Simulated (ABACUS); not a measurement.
NiPt under changes of volume

One of the cells (13.423 Å³/atom); the others are scaled copies at fixed shape and fractional positions:

```xyz
2
Lattice="1.3536 0.7815 4.2296 -1.3536 0.7815 4.2296 0.0000 -1.5630 4.2296" Properties=species:S:1:pos:R:3 pbc="T T T"
Pt    0.0000    0.0000    6.3445
Ni    0.0000    0.0000    0.0000
```

The cell comes from a database or a generator and needn't be the stable form of this composition.

| Property | Result |
| --- | --- |
| Program | ABACUS 3.10.1 |
| Functional | PBEsol |
| Potentials or basis | PseudoDojo NC SR 0.4.1 PBEsol standard |
| Cutoff | 1333 eV |
| Density cutoff | 5333 eV |
| Basis | plane waves |
| k mesh | 11 × 11 × 11 |
| Occupations | fermi-dirac, width 0.05 eV |
| Spin | collinear spin, ferromagnetic start |
| Starting moments | [0.0, 1.0] μB |

| volume (Å³/atom) | energy over the lowest point (meV/atom) | pressure (GPa) | moment (μB per cell) |
| --- | --- | --- | --- |
| 12.617 | 8.57 | 8.1 | 1.01 |
| 12.886 | 0.00 | 2.3 | 1.02 |
| 13.154 | 0.72 | -2.9 | 1.03 |
| 13.423 | 9.61 | -7.5 | 1.04 |
| 13.691 | 25.69 | -11.5 | 1.05 |
| 13.960 | 48.07 | -15.0 | 1.06 |
| 14.228 | ? | ? | ? |

Question: What does the run at 14.228 Å³/atom give?

Answer: Energy over the lowest point 75.97 meV/atom; pressure -18.1 GPa; moment 1.07 μB per cell.

Worked out: A Birch-Murnaghan fit of order 3 (a polynomial in V^(-2/3)) to the other rows has its minimum at 13.00 Å³/atom with B0 = V·E''(V) = 254 GPa and B' = 5.3 at fixed shape and positions, which overstates the stiffness. It gives 75.91 meV/atom at 14.228 Å³/atom, against the run's 75.97, and -dE/dV = -18.1 GPa, against -18.1. A straight line through the other rows of the moment, of slope 0.0372 μB per Å³/atom, extrapolates to 1.07 μB, against the run's 1.07.

Energies are extrapolated to zero smearing.

Timing: 7 timed runs behind this (PBEsol equation of state; inputs of 2 atoms) took 2.7 to 3.6 min of wall time each (median 2.8 min), on 4 MPI ranks of Intel Xeon 6975P-C (Granite Rapids). Launch command: `OMP_NUM_THREADS=1 mpirun -np 4 abacus > log`. The hosts were shared, so the times are rough.
